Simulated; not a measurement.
**MnRh (P4/mmm): stretched by 10 % along z at fixed volume; spin–orbit coupling, moments along [001]**

Level of theory: DFT, PBE, PAW with the program's default frozen-core files, fully relativistic files with spin-orbit coupling.

Command: `dft run input.yaml --threads 2 --pin off --max-ram 4096MiB --backend cpu --events-out ev --progress --plain --runs-dir out`

```yaml
crystal:
  lattice:
    - [2.9023401215, 0.0, 0.0]
    - [0.0, 2.9023401215, 0.0]
    - [0.0, 0.0, 3.3484]
  atoms:
    - { symbol: Mn, position: [0.0, 0.0, 0.0], spin: 3.5, spin_axis: [0.0, 0.0, 1.0] }
    - { symbol: Rh, position: [0.5, 0.5, 0.5], spin: 0.3, spin_axis: [0.0, 0.0, 1.0] }
magnetization:
  noncollinear: true
  spin_orbit: true
kpoints:
  mp_grid: { grid: [12, 12, 11] }
scf:
  occupations: { method: fermi_dirac, width: 0.1 }
  convergence: { dr2_threshold: 1.0e-09 }
  max_iter: 120
  lower_state_search: "off"
hamiltonian:
  xc: pbe
  pseudopotentials: { kind: paw_fr }
output:
  eigenvalues: false
  hubbard: { sites: [{ species: Mn, l: d }, { species: Rh, l: d }] }
  write_density: true
  write_potential: true
  elf: true
  volumetric_format: npy
```

Log:

```
settings of this run that can trade accuracy for cost: output.eigenvalues: false. Do not mix this run's numbers with those of runs without the same settings; the input reference describes each key
Engine: dft
Pseudopotentials: kind: paw_fr
Pseudopotential: Mn, paw_fr, valence charge 15, recommended cutoff 420 eV (normal), Mn.paw#standard-fr
Pseudopotential: Rh, paw_fr, valence charge 17, recommended cutoff 420 eV (normal), Rh.paw#standard-fr
Functional definition: PBE
  parameter kappa = 0.804
  parameter beta = 0.06672455060314922
  exchange = pbe_x(kappa = kappa, mu = beta*pi^2/3)
  correlation = pbe_c(beta = beta)
Crystal: 2 atoms, lattice volume = 28.206 Å³
Basis set: ecut = 420 eV, 543 PW (Γ)
Bands: 40, of which v1, the nominal top of the filled ones, is band 32 counted from 1 (31 counted from 0)
Symmetry: 8 space group operations + 8 with time reversal
Magnetic group: BNS 123.345 (UNI 1005), of the structure as read, at distance tolerance 3.0e-5 Å
k-points: 168 of 1584 (time reversal used)
Projection manifold: j_resolved (fully-relativistic pseudo-atomic orbitals)
Non-local potential: Mn, projectors of the file, l = 0: 3, l = 1: 4, l = 2: 6, l = 3: 2
Non-local potential: Rh, projectors of the file, l = 0: 3, l = 1: 4, l = 2: 4, l = 3: 2
PAW form: soft (Blöchl's): semilocal exchange-correlation on the pseudo side does not see the compensation charge
PAW one-centre angular grid: Mn, 590 points (default); XC on 64 Gauss nodes
PAW one-centre angular grid: Rh, 590 points (default); XC on 96 Gauss nodes
Initial density: superposition of atomic densities (chi_scale 0.1, normalization cell)
Starting moments: Σ|m| = 3.8 μB on 2 of 2 sites
Initial wavefunctions: pseudopotential atomic-orbital guess
Functional: x = pbe(κ = 0.804, μ = 0.2195149727645171), c = pbe(β = 0.06672455060314922)
SCF iter   1: F=—  HF=-10305.124065 eV  |F-HF|=—  |Δ(HF+E_count)|=         —  Δρ=2.09e-1  dr2=1.82e1  dr2_m=3.60e-1  ethr=3.10e-3  |M|=3.10e0 ∫|m|=3.12e0 μB  |m|>n=0.0e0 m-floor=0.0e0 τ_xc=0.0e0 mc-row=0.0e0  β_m=0.30  ⟨swp⟩=8.3  Hψ=33455  notcnv=0
preconditioner: auto → none  [metal: Δε(μ)=0.008 eV  Ē_g=4.708 eV  σ=0.100 eV  W_gap=0.02  n_scr=6 (ndim 8)  ℏωp=28.0 eV  f_vac=0.000  D(μ)=3.05/eV (n_scr^D=40)  sad-step TF]
SCF iter   2: F=—  HF=-10304.234843 eV  |F-HF|=—  |Δ(HF+E_count)|=   8.89e-1  Δρ=1.28e-1  dr2=4.44e0  dr2_m=7.90e-2  ethr=3.10e-3  |M|=3.58e0 ∫|m|=3.60e0 μB  |m|>n=0.0e0 m-floor=0.0e0 τ_xc=1.1e-3 mc-row=0.0e0  β_m=0.30  ⟨swp⟩=3.1  Hψ=14847  notcnv=0
[...]
  site 1: m = (+0.0000, -0.0000, +0.3307) μB, |m| = 0.3307 μB  (R = 1.09 Å)
Free energy (F): -10303.941346 eV
Harris-Foulkes:  -10303.941346 eV  (|F-HF|=4.13e-10)
Internal energy: -10303.867996 eV  (E = F + TS)
E sigma→0 (E₀):  -10303.904671 eV
Entropy (-TS):   -0.073350 eV (-36.675 meV/atom)
Fermi energy:    18.398458 eV
--- Per-component energies (eV) ---
  E_band       = -333.357612
  E_kinetic    = 874.194287
  E_local      = -3461.370208  (includes V_loc(G=0)·N_el)
  E_nonlocal   = 599.869162
  E_hartree    = 1324.415495
  E_xc         = -334.472241
  E_vxc        = -422.550712  (∫ρ·V_xc dr)
  E_paw        = -4890.550206  (= ΣΔE_a)
  E_vpaw       = -572.331786  (= ΣTr[D̂ρ^β])
  E_aug_tail   = 0.000826  (compensation charges beyond the density's cutoff)
  E_ewald      = -4415.955111
  E_smearing   = -0.073350  (= −TS)
  E_closure    = 0.000000  (closes the sum)
  Σ components = -10303.941346   (vs F -10303.941346, Δ=0.00e0)
--- Occupation matrices: 2 shells (Löwdin-built; ε = 2.00e-2, provisional) ---
  Mn0 d_3D: site group D4h (4/mmm)
  Mn0 d_3D spinor Tr n = 5.6292  λ = 0.119 0.140 0.229 0.255 0.268 0.876 0.877 0.913 0.969 0.984  [z2 1.00 E1/2g(1.00) | x2-y2 1.00 E3/2g(1.00) | xy 1.00 E3/2g(1.00) | 2× xz 0.50 E1/2g(0.50) | 2× xz 0.50 E1/2g(0.50) | xy 1.00 E3/2g(1.00) | 2× z2 0.50 E1/2g(0.50)]
  Rh1 d_4D: site group D4h (4/mmm)
  Rh1 d_4D spinor Tr n = 8.3701  λ = 0.717 0.732 0.832 0.838 0.850 0.852 0.857 0.872 0.886 0.934  [2× x2-y2 0.49 E1/2g(0.50) | 7× xy 0.28 E3/2g(0.71) | z2 0.99 E1/2g(1.00)]
  Tr n, λ and their labels are of the run-group-symmetrised matrices; stabiliser: 16 of 32 elements of G0×{1,Θ} (closed), max defect 3.1e-15 at τ = 4.2e-3
settings of this run that can trade accuracy for cost: output.eigenvalues: false. Do not mix this run's numbers with those of runs without the same settings; the input reference describes each key
```

occupations.tsv:

```
# site	symbol	l	channel	k	occupation	cluster	real_ylm_label	real_ylm_weight	cubic_label	cubic_weight	pseudocubic_irrep	site_irrep	w_site_irrep	cell_site_irrep	w_cell_site_irrep
# site_irrep/w_site_irrep = the cluster's dominant irrep under the shell's site group (Mulliken, in the setting of the per-shell frame z, x; double-valued rows on a spinor block under rep=spin_orbital) and its weight, the cluster's purity; - without a site group
# cell_site_irrep/w_cell_site_irrep = the same under the site's group on the run's cell, the crystal's operations that keep its lattice, with its own per-shell comment where it differs; - as there, and where that group is no smaller or either group is refused
# basis = Löwdin-built
# labels = run-group-symmetrised matrices
# epsilon = 0.02 provisional = true under_converged = false
# stabiliser = 16/32 closed max_defect = 3.1103e-15 tolerance = 0.0042426
# site 0 Mn l=2_3D: orbit=0, site group D4h (4/mmm), |G|=16, z=[0.000000, 0.000000, 1.000000], x=[1.000000, 0.000000, 0.000000], rep=spin_orbital
0	Mn	2_3D	spinor	0	0.118748	0	z2	0.9998	z2	0.9998	-	E1/2g	1.0000	-	-
0	Mn	2_3D	spinor	1	0.140053	1	x2-y2	0.9960	x2-y2	0.9960	-	E3/2g	1.0000	-	-
0	Mn	2_3D	spinor	2	0.229423	2	xy	0.9961	xy	0.9961	-	E3/2g	1.0000	-	-
0	Mn	2_3D	spinor	3	0.254946	3	xz	0.4999	xz	0.4999	-	E1/2g	0.5000	-	-
0	Mn	2_3D	spinor	4	0.267650	3	xz	0.4999	xz	0.4999	-	E1/2g	0.5000	-	-
0	Mn	2_3D	spinor	5	0.875706	4	xz	0.4999	xz	0.4999	-	E1/2g	0.5000	-	-
0	Mn	2_3D	spinor	6	0.876705	4	xz	0.4999	xz	0.4999	-	E1/2g	0.5000	-	-
0	Mn	2_3D	spinor	7	0.912845	5	xy	0.9997	xy	0.9997	-	E3/2g	1.0000	-	-
0	Mn	2_3D	spinor	8	0.968810	6	z2	0.4999	z2	0.4999	-	E1/2g	0.5000	-	-
0	Mn	2_3D	spinor	9	0.984337	6	z2	0.4999	z2	0.4999	-	E1/2g	0.5000	-	-
# Tr n = 5.629223
# site 1 Rh l=2_4D: orbit=1, site group D4h (4/mmm), |G|=16, z=[0.000000, 0.000000, 1.000000], x=[1.000000, 0.000000, 0.000000], rep=spin_orbital
1	Rh	2_4D	spinor	0	0.717414	0	x2-y2	0.4895	x2-y2	0.4895	-	E1/2g	0.5000	-	-
1	Rh	2_4D	spinor	1	0.731545	0	x2-y2	0.4895	x2-y2	0.4895	-	E1/2g	0.5000	-	-
1	Rh	2_4D	spinor	2	0.832109	1	xy	0.2845	xy	0.2845	-	E3/2g	0.7143	-	-
1	Rh	2_4D	spinor	3	0.838112	1	xy	0.2845	xy	0.2845	-	E3/2g	0.7143	-	-
1	Rh	2_4D	spinor	4	0.849858	1	xy	0.2845	xy	0.2845	-	E3/2g	0.7143	-	-
1	Rh	2_4D	spinor	5	0.851680	1	xy	0.2845	xy	0.2845	-	E3/2g	0.7143	-	-
1	Rh	2_4D	spinor	6	0.856970	1	xy	0.2845	xy	0.2845	-	E3/2g	0.7143	-	-
1	Rh	2_4D	spinor	7	0.872312	1	xy	0.2845	xy	0.2845	-	E3/2g	0.7143	-	-
1	Rh	2_4D	spinor	8	0.885739	1	xy	0.2845	xy	0.2845	-	E3/2g	0.7143	-	-
1	Rh	2_4D	spinor	9	0.934373	2	z2	0.9864	z2	0.9864	-	E1/2g	1.0000	-	-
# Tr n = 8.370112
```

Site moments (μB): Mn1 (0.00, 0.00, 3.45); Rh2 (0.00, 0.00, 0.33). Cell moment 3.87 μB.

The runs typed with the search for lower states off end where their start leads. None of this fixes the real material's magnetic order: only patterns that fit the cell were computed, at zero temperature, with a functional that can overstate moments.

It took 38 s on 2 threads of Arm Neoverse V2, with other jobs on the host, peak memory 0.63 GiB.
